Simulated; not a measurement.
**An input for BP with Mn replacing B**

```yaml
crystal:
  lattice:
    - [0.0, 6.807, 6.807]
    - [6.807, 0.0, 6.807]
    - [6.807, 6.807, 0.0]
  atoms:
    - { symbol: Mn, position: [0.000247201, 0.000247201, -0.000247201], spin: 5.0 }
    - { symbol: B, position: [0.0004150358, 0.0004150358, 0.3353853389] }
    - { symbol: B, position: [0.0004150358, 0.0004150358, 0.6637845896] }
    - { symbol: B, position: [0.0004147927, 0.3357010582, 0.0001053949] }
    - { symbol: B, position: [0.0003689222, 0.3334274929, 0.3331017925] }
    - { symbol: B, position: [0.0004147927, 0.3357010582, 0.6637787542] }
    - { symbol: B, position: [0.0004158522, 0.6641393008, 0.0001008216] }
    - { symbol: B, position: [0.0004158522, 0.6641393008, 0.3353440255] }
    - { symbol: B, position: [0.0010529771, 0.6665210652, 0.6662129788] }
    - { symbol: B, position: [0.3357010582, 0.0004147927, 0.0001053949] }
    - { symbol: B, position: [0.3334274929, 0.0003689222, 0.3331017925] }
    - { symbol: B, position: [0.3357010582, 0.0004147927, 0.6637787542] }
    - { symbol: B, position: [0.3334227008, 0.3334227008, 5.80246e-05] }
    - { symbol: B, position: [0.3334227008, 0.3334227008, 0.3330965738] }
    - { symbol: B, position: [0.3333681433, 0.3333681433, 0.6666318567] }
    - { symbol: B, position: [0.3356691359, 0.6641336788, 9.85926e-05] }
    - { symbol: B, position: [0.3333694645, 0.6669405148, 0.3330606809] }
    - { symbol: B, position: [0.3333694645, 0.6669405148, 0.6666293399] }
    - { symbol: B, position: [0.6641393008, 0.0004158522, 0.0001008216] }
    - { symbol: B, position: [0.6641393008, 0.0004158522, 0.3353440255] }
    - { symbol: B, position: [0.6665210652, 0.0010529771, 0.6662129788] }
    - { symbol: B, position: [0.6641336788, 0.3356691359, 9.85926e-05] }
    - { symbol: B, position: [0.6669405148, 0.3333694645, 0.3330606809] }
    - { symbol: B, position: [0.6669405148, 0.3333694645, 0.6666293399] }
    - { symbol: B, position: [0.6665247192, 0.6665247192, 0.0007433625] }
    - { symbol: B, position: [0.6669404504, 0.6669404504, 0.3330595496] }
    - { symbol: B, position: [0.6665247192, 0.6665247192, 0.6662071991] }
    - { symbol: P, position: [0.0890136786, 0.0890136786, 0.088710929] }
    - { symbol: P, position: [0.0831803817, 0.0831803817, 0.4168196183] }
    - { symbol: P, position: [0.0890136786, 0.0890136786, 0.7332617139] }
    - { symbol: P, position: [0.083176243, 0.4171635226, 0.0828581692] }
    - { symbol: P, position: [0.083176243, 0.4171635226, 0.4168020651] }
    - { symbol: P, position: [0.0834220683, 0.4161447002, 0.7502166158] }
    - { symbol: P, position: [0.0889565014, 0.7337475559, 0.0886479713] }
    - { symbol: P, position: [0.0834215963, 0.7505313193, 0.415835174] }
    - { symbol: P, position: [0.0834215963, 0.7505313193, 0.7502119104] }
    - { symbol: P, position: [0.4171635226, 0.083176243, 0.0828581692] }
    - { symbol: P, position: [0.4171635226, 0.083176243, 0.4168020651] }
    - { symbol: P, position: [0.4161447002, 0.0834220683, 0.7502166158] }
    - { symbol: P, position: [0.4171464972, 0.4171464972, 0.0828535028] }
    - { symbol: P, position: [0.4167774236, 0.4167774236, 0.4164684322] }
    - { symbol: P, position: [0.4167774236, 0.4167774236, 0.7499767206] }
    - { symbol: P, position: [0.4161489521, 0.7505286923, 0.0831121533] }
    - { symbol: P, position: [0.4167797798, 0.7502865583, 0.4164668309] }
    - { symbol: P, position: [0.4161489521, 0.7505286923, 0.7502102023] }
    - { symbol: P, position: [0.7337475559, 0.0889565014, 0.0886479713] }
    - { symbol: P, position: [0.7505313193, 0.0834215963, 0.415835174] }
    - { symbol: P, position: [0.7505313193, 0.0834215963, 0.7502119104] }
    - { symbol: P, position: [0.7505286923, 0.4161489521, 0.0831121533] }
    - { symbol: P, position: [0.7502865583, 0.4167797798, 0.4164668309] }
    - { symbol: P, position: [0.7505286923, 0.4161489521, 0.7502102023] }
    - { symbol: P, position: [0.7505280533, 0.7505280533, 0.0831126942] }
    - { symbol: P, position: [0.7505280533, 0.7505280533, 0.4158311992] }
    - { symbol: P, position: [0.7501555066, 0.7501555066, 0.7498444934] }
magnetization:
  spin_polarized: true
total_charge: -1
kpoints:
  mp_grid: { grid: [3, 3, 3] }
scf:
  occupations: { method: fermi_dirac, width: 0.01 }
hamiltonian:
  xc: pbe
  pseudopotentials: { kind: nc, accuracy: standard }
output:
  forces: true
  stress: true
  populations: true
  efg:
    quadrupole_moments_barn: { Mn: 0.33, B: 0.04059 }
    contact_densities: true
basis:
  ecutwfc: "58.8 Ry"
```

```sh
dft run input.yaml --threads 4 --pin off --max-ram 8192MiB --backend cpu --events-out ev --progress --plain --runs-dir out
```

Task: What happens when this input is run?

Result: The program refused the input. The program says:

```
Error: output.efg without hamiltonian.pseudopotentials.kind: paw|paw_fr|all_electron or hamiltonian.pseudopotentials.kind: all_electron — the all-electron EFG reconstruction needs the PAW one-centre densities; drop the efg request, or set kind: paw (paw_fr under spin-orbit coupling) (under a functional that reads the kinetic-energy density, kind: paw is refused in some combinations and carries risks of its own in the rest: see hamiltonian.xc for the refusals and hamiltonian.pseudopotentials.kind for the risks, both in the input reference; kind: paw is refused beside gw.static_remainder)
```

Against a sound input the change was `basis.ecutwfc`: not typed → 58.8 Ry; `hamiltonian.pseudopotentials`: {kind: paw} → {kind: nc, accuracy: standard}. The message points to `hamiltonian.pseudopotentials`.

With the sound settings the run converges and gives V_zz (10²¹ V/m²) Mn -0.033 (η 0.97), B2 -0.11 (η 0.94), B5 0.023 (η 0.01), B7 -0.11 (η 0.93), B9 0.050 (η 0.01), B15 -0.034 (η 0.47), among others; a site carries the number of its first atom in the input. These hold for the positions as typed, which a relaxation reached. The defect repeats with the cell of 54 atoms, so it feels its images: sites between two images don't show the values beside a lone defect, and zeros or small values of η there can come from the images' arrangement. The centre was started off its lattice site, so that it could distort. A uniform background compensates the cell's charge. The defect cell has no gap above 0.1 eV on its mesh, so the values can hang on the smearing and the k-mesh. The run lost most of its start moments on Mn; a state with other moments may lie lower.
